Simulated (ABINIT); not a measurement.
# TiSe2 (P-3m1) in ABINIT: further runs

One crystal, TiSe2, is run at these levels: LDA; tasks: relaxation of cell and atoms, single point.

The COD entry that gives the cell may itself be a prediction, so a difference from it is no test against experiment.

All numbers are computed with ABINIT 10.8.3 (patched build); they aren't measurements. Logs are shortened: lines on timing, memory, paths and dates and some standing lists are left out, and cuts for length are marked. The log counts tension as positive stress, the text compression.

### 1 The structure

It takes space group P-3m1 (No. 164, trigonal). The conventional cell has a = 3.536 Å, b = 3.536 Å, c = 6.004 Å, α = 90.00°, β = 90.00°, γ = 120.00°. Se (site symmetry 3m) is surrounded by 3 Ti at 2.55 Å. Ti (site symmetry -3m) is surrounded by 6 Se at 2.55 Å.

### 2 Relaxation of cell and atoms, LDA

run.abi

```
pp_dirpath "./"
pseudos "Se.upf, Ti.upf"

acell 3*1.0 Angstrom
rprim
     3.5360000000     0.0000000000     0.0000000000
    -1.7680000000     3.0622658278     0.0000000000
     0.0000000000     0.0000000000     6.0040000000
ntypat 2
znucl 34 22
natom 3
typat 1 1 2
chkprim 0
chksymtnons 0
tolsym 1.0e-6
xred
            2/3            1/3   0.7448000000
            1/3            2/3   0.2552000000
            0.0            0.0            0.0

ecut 43.0
ecutsm 0.5

kptopt 1
ngkpt 7 7 4
nshiftk 1
shiftk 0.0 0.0 0.0

ixc 7

nband 27
occopt 3
tsmear 0.05 eV

nstep 80
tolvrs 1.0e-12

iomode 3
prteig 0
prtebands 0
prtwf 0
prtden 0

ionmov 2
optcell 2
ntime 50
tolmxf 2.0e-5
dilatmx 1.08
```

Potentials or basis: PseudoDojo NC SR LDA v0.4.1 standard.

Launch:

```
> mpirun --bind-to none -np 4 abinit run.abi > log 2>&1
```

run.abo:

```text
.Version 10.8.3 of ABINIT
 Symmetries : space group P-3 m 1 (#164); Bravais hP (primitive hexag.)
================================================================================
 Values of the parameters that define the memory need of the present run
     intxc =       0    ionmov =       2      iscf =       7    lmnmax =       6
     lnmax =       6     mgfft =      75  mpssoang =       3    mqgrid =    3618
     natom =       3  nloc_mem =       1    nspden =       1   nspinor =       1
    nsppol =       1      nsym =      12    n1xccc =    2501    ntypat =       2
    occopt =       3   xclevel =       1
       mpw =        7496          nfft =      151875          nkpt =          28
================================================================================
================================================================================

--------------------------------------------------------------------------------
------------- Echo of variables that govern the present computation ------------
--------------------------------------------------------------------------------
 -outvars: echo values of preprocessed input variables --------
            acell      1.8897261259E+00  1.8897261259E+00  1.8897261259E+00 Bohr
              amu      7.89600000E+01  4.78800000E+01
          chkprim           0
      chksymtnons           0
          dilatmx      1.08000000E+00
             ecut      4.30000000E+01 Hartree
           ecutsm      5.00000000E-01 Hartree
           ionmov           2
              ixc           7
         kptrlatt        7    0    0      0    7    0      0    0    4
          kptrlen      4.53836626E+01
            natom           3
            nband          27
            ngfft          45      45      75
             nkpt          28
            nstep          80
             nsym          12
            ntime          50
           ntypat           2
           occopt           3
          optcell           2
           prtden           0
        prtebands           0
           prteig           0
            prtwf           0
            rprim      3.5360000000E+00  0.0000000000E+00  0.0000000000E+00
                      -1.7680000000E+00  3.0622658278E+00  0.0000000000E+00
                       0.0000000000E+00  0.0000000000E+00  6.0040000000E+00
          spgroup         164
           tolmxf      2.00000000E-05
           tolsym      1.00000000E-06
           tolvrs      1.00000000E-12
           tsmear      1.83746611E-03 Hartree
            typat      1  1  2
           xangst      1.7680000000E+00  1.0207552759E+00  4.4717792000E+00
                       1.2904819516E-17  2.0415105519E+00  1.5322208000E+00
                       0.0000000000E+00  0.0000000000E+00  0.0000000000E+00
            xcart      3.3410357906E+00  1.9289479131E+00  8.4504379835E+00
                       2.4386574589E-17  3.8578958262E+00  2.8954776764E+00
                       0.0000000000E+00  0.0000000000E+00  0.0000000000E+00
             xred      6.6666666667E-01  3.3333333333E-01  7.4480000000E-01
                       3.3333333333E-01  6.6666666667E-01  2.5520000000E-01
                       0.0000000000E+00  0.0000000000E+00  0.0000000000E+00
            znucl       34.00000   22.00000

================================================================================

 chkinp: Checking input parameters for consistency.

================================================================================
== DATASET  1 ==================================================================

--- !DatasetInfo
iteration_state: {dtset: 1, }
dimensions: {natom: 3, nkpt: 28, mband: 27, nsppol: 1, nspinor: 1, nspden: 1, mpw: 7496, }
cutoff_energies: {ecut:  43.0, pawecutdg:  -1.0, }
electrons: {nelect:   4.40000000E+01, charge:   0.00000000E+00, occopt:   3.00000000E+00, tsmear:   1.83746611E-03, }
meta: {optdriver: 0, ionmov: 2, optcell: 2, iscf: 7, paral_kgb: 0, }
...

 Exchange-correlation functional for the present dataset will be:
  LDA: Perdew-Wang 92 LSD fit to Ceperley-Alder data - ixc=7
  J.P.Perdew and Y.Wang, PRB 45, 13244 (1992)

 Real(R)+Recip(G) space primitive vectors, cartesian coordinates (Bohr,Bohr^-1):
 R(1)=  6.6820716  0.0000000  0.0000000  G(1)=  0.1496542  0.0864029  0.0000000
 R(2)= -3.3410358  5.7868437  0.0000000  G(2)=  0.0000000  0.1728058  0.0000000
 R(3)=  0.0000000  0.0000000 11.3459157  G(3)=  0.0000000  0.0000000  0.0881374
 Unit cell volume ucvol=  4.3872505E+02 bohr^3
 Angles (23,13,12)=  9.00000000E+01  9.00000000E+01  1.20000000E+02 degrees

 getcut: wavevector=  0.0000  0.0000  0.0000  ngfft=  45  45  75
         ecut(hartree)=     50.155   => boxcut(ratio)=   2.04583

--- Pseudopotential description ------------------------------------------------
- pspini: atom type   1  psp file is ./Se.upf
  34.00000  16.00000  180309                  znucl, zion, pspdat
12 -1012 2 -1 1198                            pspcod,pspxc,lmax,lloc,mmax
     nproj     2     2     2

- pspini: atom type   2  psp file is ./Ti.upf
  22.00000  12.00000  180309                  znucl, zion, pspdat
12 -1012 2 -1 1568                            pspcod,pspxc,lmax,lloc,mmax
     nproj     2     2     2

   3.15030239E+03                                ecore*ucvol(ha*bohr**3)
--------------------------------------------------------------------------------

================================================================================

=== [ionmov= 2] Broyden-Fletcher-Goldfarb-Shanno method (forces)
================================================================================

--- Iteration: ( 1/50) Internal Cycle: (1/1)
--------------------------------------------------------------------------------

---SELF-CONSISTENT-FIELD CONVERGENCE--------------------------------------------
[... 965 lines left out ...]
 Difference of energy with previous step (new-old):
           Absolute (Ha)=-2.63549E-05
           Relative     =-8.73149E-08

--- Iteration: (10/50) Internal Cycle: (1/1)
--------------------------------------------------------------------------------

---SELF-CONSISTENT-FIELD CONVERGENCE--------------------------------------------

--- !BeginCycle
iteration_state: {dtset: 1, itime: 10, icycle: 1, }
solver: {iscf: 7, nstep: 80, nline: 4, wfoptalg: 0, }
tolerances: {tolvrs: 1.00E-12, }
...
[... 91 lines left out ...]
 Difference of energy with previous step (new-old):
           Absolute (Ha)=-4.29441E-09
           Relative     =-1.42276E-11

 At Broyd/MD step  10, gradients are converged :
  max grad (force/stress) = 2.0289E-06 < tolmxf= 2.0000E-05 ha/bohr (free atoms)

================================================================================

 ----iterations are completed or convergence reached----

 Mean square residual over all n,k,spin=   50.825E-16; max=  30.977E-13
 reduced coordinates (array xred) for    3 atoms
       0.666666666667      0.333333333333      0.734698988163
       0.333333333333      0.666666666667      0.265301011837
       0.000000000000      0.000000000000     -0.000000000000
 rms dE/dt=  2.3530E-06; max dE/dt=  4.9915E-06; dE/dt below (all hartree)
    1       0.000000000000     -0.000000000000      0.000004991499
    2       0.000000000000     -0.000000000000     -0.000004991499
    3       0.000000000000      0.000000000000      0.000000000000

 cartesian coordinates (angstrom) at end:
    1      1.72056249088801     0.99336721727768     4.24807427646603
    2      0.00000000000000     1.98673443455535     1.53398660140246
    3      0.00000000000000     0.00000000000000    -0.00000000000000

 cartesian forces (hartree/bohr) at end:
    1     -0.00000000000000    -0.00000000000000    -0.00000045682454
    2      0.00000000000000     0.00000000000000     0.00000045682454
    3      0.00000000000000    -0.00000000000000    -0.00000000000000
 frms,max,avg= 2.1534916E-07 4.5682454E-07   0.000E+00  0.000E+00  0.000E+00 h/b

 cartesian forces (eV/Angstrom) at end:
    1     -0.00000000000000    -0.00000000000000    -0.00002349086258
    2      0.00000000000000     0.00000000000000     0.00002349086258
    3      0.00000000000000    -0.00000000000000    -0.00000000000000
 frms,max,avg= 1.1073699E-05 2.3490863E-05   0.000E+00  0.000E+00  0.000E+00 e/A
 length scales=  6.502783780576  6.502783780605 10.926511502497 bohr
              =  3.441124981776  3.441124981791  5.782060877868 angstroms
 Fermi (or HOMO) energy (hartree) =   0.23445   Average Vxc (hartree)=  -0.42149
 Eigenvalues (hartree) for nkpt=  28  k points:
 kpt#   1, nband= 27, wtk=  0.00510, kpt=  0.0000  0.0000  0.0000 (reduced coord)
  -1.85150   -1.51425   -1.51425   -1.51422   -1.51422   -1.51382   -1.51382   -1.51381
  -1.51381   -1.51375   -1.51373   -0.99079   -0.98946   -0.98946   -0.29626   -0.23221
   0.01848    0.15069    0.15069    0.25235    0.25461    0.25461    0.25578    0.26074
   0.26074    0.36301    0.36301
      occupation numbers for kpt#   1
   2.00000    2.00000    2.00000    2.00000    2.00000    2.00000    2.00000    2.00000
   2.00000    2.00000    2.00000    2.00000    2.00000    2.00000    2.00000    2.00000
   2.00000    2.00000    2.00000    0.00012    0.00003    0.00003    0.00002    0.00000
   0.00000    0.00000    0.00000
 prteigrs : prtvol=0 or 1, do not print more k-points.

--- !EnergyTerms
iteration_state     : {dtset: 1, itime: 10, icycle: 1, }
comment             : Components of total free energy in Hartree
kinetic             :  1.80094753650056E+02
hartree             :  8.07245117301790E+01
xc                  : -5.64147979338119E+01
Ewald energy        : -1.76882207129401E+02
psp_core            :  7.87302182511998E+00
local_psp           : -2.35815467239125E+02
non_local_psp       : -1.01416269291796E+02
internal            : -3.01836454388779E+02
'-kT*entropy'       : -2.62899929671191E-04
total_energy        : -3.01836717288708E+02
total_energy_eV     : -8.21339549736201E+03
band_energy         : -3.93386379012774E+01
...

 rms coord change=  4.7617E-03   atom, delta coord (reduced):
     1        0.000000000000      0.000000000000     -0.010101011837
     2        0.000000000000      0.000000000000      0.010101011837
     3        0.000000000000      0.000000000000     -0.000000000000

 Cartesian components of stress tensor (hartree/bohr^3)
  sigma(1 1)= -5.15207331E-09  sigma(3 2)=  0.00000000E+00
  sigma(2 2)= -5.15230751E-09  sigma(3 1)=  0.00000000E+00
  sigma(3 3)= -2.02889215E-08  sigma(2 1)=  0.00000000E+00

-Cartesian components of stress tensor (GPa)         [Pressure=  3.0003E-04 GPa]
- sigma(1 1)= -1.51579230E-04  sigma(3 2)=  0.00000000E+00
- sigma(2 2)= -1.51586121E-04  sigma(3 1)=  0.00000000E+00
- sigma(3 3)= -5.96920678E-04  sigma(2 1)=  0.00000000E+00

== END DATASET(S) ==============================================================
================================================================================

 -outvars: echo values of variables after computation  --------
            acell      6.5027837806E+00  6.5027837806E+00  1.0926511502E+01 Bohr
           etotal     -3.0183671729E+02
            fcart     -1.3802525780E-28 -1.5937783949E-29 -4.5682454472E-07
                       2.7605051560E-29  7.9688919744E-29  4.5682454472E-07
                       1.1042020624E-28 -6.3751135795E-29 -0.0000000000E+00
            rprim      1.0000000000E+00  0.0000000000E+00  0.0000000000E+00
                      -5.0000000000E-01  8.6602540379E-01  0.0000000000E+00
                       0.0000000000E+00  0.0000000000E+00  1.0000000000E+00
           strten     -5.1520733096E-09 -5.1523075147E-09 -2.0288921453E-08
                       0.0000000000E+00  0.0000000000E+00  0.0000000000E+00
           xangst      1.7205624909E+00  9.9336721728E-01  4.2480742765E+00
                       9.2994323111E-17  1.9867344346E+00  1.5339866014E+00
                       1.7766260685E-28  2.2815399606E-27 -1.3128651180E-19
             xred      6.6666666667E-01  3.3333333333E-01  7.3469898816E-01
                       3.3333333333E-01  6.6666666667E-01  2.6530101184E-01
                       4.3442488291E-28  7.6559132110E-28 -2.2705833539E-20
 Calculation completed.
```

Wall time 10 min (4 MPI ranks of Arm Neoverse V1, shared host); peak memory 0.44 GiB.

What came out:

```yaml
Free_energy: -8213.3955 eV
Relaxed_volume: 19.76 Å³/atom
Relaxed_cell: a = 3.441 Å, b = 3.441 Å, c = 5.782 Å, α = 90.00°, β = 90.00°, γ = 120.00°
Space_group_after_relaxing_to_0.05_Å: P-3m1 (No. 164)
Energy_gained_by_relaxing: 25.3 meV/atom
Ionic_steps: 10
Pressure_after_relaxing: 0.0 GPa
Band_gap_on_the_k_mesh: none (metal or under the smearing width)
```

The path:
```tsv
step	energy change (eV)	largest force (eV/Å)	pressure (GPa)	volume (Å³)
1	0.0000	0.2718	-4.83	65.01
2	-0.0266	0.1044	-3.57	64.06
3	-0.0555	0.3303	0.04	61.58
4	-0.0576	0.2925	-0.09	61.55
5	-0.0678	0.0434	-0.27	60.61
6	-0.0683	0.0462	-0.18	60.48
7	-0.0737	0.0584	0.66	59.12
8	-0.0752	0.0353	0.48	59.05
9	-0.0759	0.0009	0.00	59.30
10	-0.0759	0.0000	0.00	59.29
```

Final structure:
```cif
data_structure
_symmetry_space_group_name_H-M 'P 1'
_symmetry_Int_Tables_number 1
_cell_length_a 3.4411
_cell_length_b 3.4411
_cell_length_c 5.7821
_cell_angle_alpha 90.000
_cell_angle_beta 90.000
_cell_angle_gamma 120.000
_cell_volume 59.29
loop_
_atom_site_label
_atom_site_type_symbol
_atom_site_fract_x
_atom_site_fract_y
_atom_site_fract_z
_atom_site_occupancy
Se1 Se 0.66667 0.33333 0.73470 1
Se2 Se 0.33333 0.66667 0.26530 1
Ti1 Ti 0.00000 0.00000 0.00000 1
```

### 3 Single point, LDA (cell relaxed)

run.abi

```
# Pseudopotentials
pp_dirpath "./"
pseudos "Se.upf, Ti.upf"

# Structure
acell 3*1.0
rprim
     6.5027837728     0.0000000000     0.0000000000
    -3.2513918864     5.6315759420     0.0000000000
     0.0000000000     0.0000000000    10.9265114991
ntypat 2
znucl 34 22
natom 3
typat 1 1 2
xcart
     3.2513919189     1.8771919619     8.0276969626
    -0.0000000325     3.7543839801     2.8988145365
     0.0000000000     0.0000000000     0.0000000000
chkprim 0
chksymtnons 0
tolsym 1.0e-6

# Plane-wave basis
ecut 43.0

# k points
kptopt 1
ngkpt 7 7 4
nshiftk 1
shiftk 0.0 0.0 0.0

# Exchange and correlation
ixc 7

# Bands and occupations
nband 27
occopt 3
tsmear 0.00183747

# SCF cycle
nstep 100
tolvrs 1.0e-10

# Output
iomode 3
prtwf 0
prtden 0
prteig 0
prtebands 0
prtvol 2
```

Potentials or basis: PseudoDojo NC SR LDA v0.4.1 standard.

Launch:

```
> mpirun --bind-to none -np 4 abinit run.abi > log 2>&1
```

run.abo:

```text
.Version 10.8.3 of ABINIT
 Symmetries : space group P-3 m 1 (#164); Bravais hP (primitive hexag.)
================================================================================
 Values of the parameters that define the memory need of the present run
     intxc =       0    ionmov =       0      iscf =       7    lmnmax =       6
     lnmax =       6     mgfft =      72  mpssoang =       3    mqgrid =    3226
     natom =       3  nloc_mem =       1    nspden =       1   nspinor =       1
    nsppol =       1      nsym =      12    n1xccc =    2501    ntypat =       2
    occopt =       3   xclevel =       1
       mpw =        5414          nfft =      115200          nkpt =          28
================================================================================
================================================================================

--------------------------------------------------------------------------------
------------- Echo of variables that govern the present computation ------------
[... 635 lines left out ...]

== END DATASET(S) ==============================================================
================================================================================

 -outvars: echo values of variables after computation  --------
            acell      1.0000000000E+00  1.0000000000E+00  1.0000000000E+00 Bohr
           etotal     -3.0183671890E+02
            fcart      4.4168082548E-28 -1.2750227176E-27 -4.6051374292E-07
                      -8.8336165096E-28  1.0200181741E-27  4.6051374292E-07
                       4.4168082548E-28  2.5500454351E-28  3.5293039469E-23
            rprim      6.5027837728E+00  0.0000000000E+00  0.0000000000E+00
                      -3.2513918864E+00  5.6315759420E+00  0.0000000000E+00
                       0.0000000000E+00  0.0000000000E+00  1.0926511499E+01
           strten      4.3299605752E-07  4.3299998477E-07  4.5061386450E-07
                       0.0000000000E+00  0.0000000000E+00  0.0000000000E+00
           xangst      1.7205624888E+00  9.9336721598E-01  4.2480742858E+00
                       1.4660360087E-17  1.9867344320E+00  1.5339865903E+00
                       0.0000000000E+00  0.0000000000E+00  0.0000000000E+00
             xred      6.6666666667E-01  3.3333333333E-01  7.3469899000E-01
                       3.3333333333E-01  6.6666666667E-01  2.6530101000E-01
                       0.0000000000E+00  0.0000000000E+00  0.0000000000E+00
 Calculation completed.
```

It took 45 s on 4 MPI ranks of Arm Neoverse V1, shared host; peak memory 0.36 GiB.

Results:

```
Free energy                                           : -8213.3955 eV
Pressure                                              : 0.0 GPa
Band gap on the k mesh                                : none (metal or under the smearing width)
Valence electrons inside the program's atomic spheres : Se 13.27; Ti 9.51
```

Levels at points of the mesh, in eV from the Fermi level:
```
           k point  band 20  band 21  band 22  band 23  band 24  band 25
(0.00, 0.00, 0.00)     0.49     0.55     0.55     0.58     0.72     0.72
(0.00, 0.00, 0.50)    -2.19     0.37     0.37     0.52     0.52     1.39
```
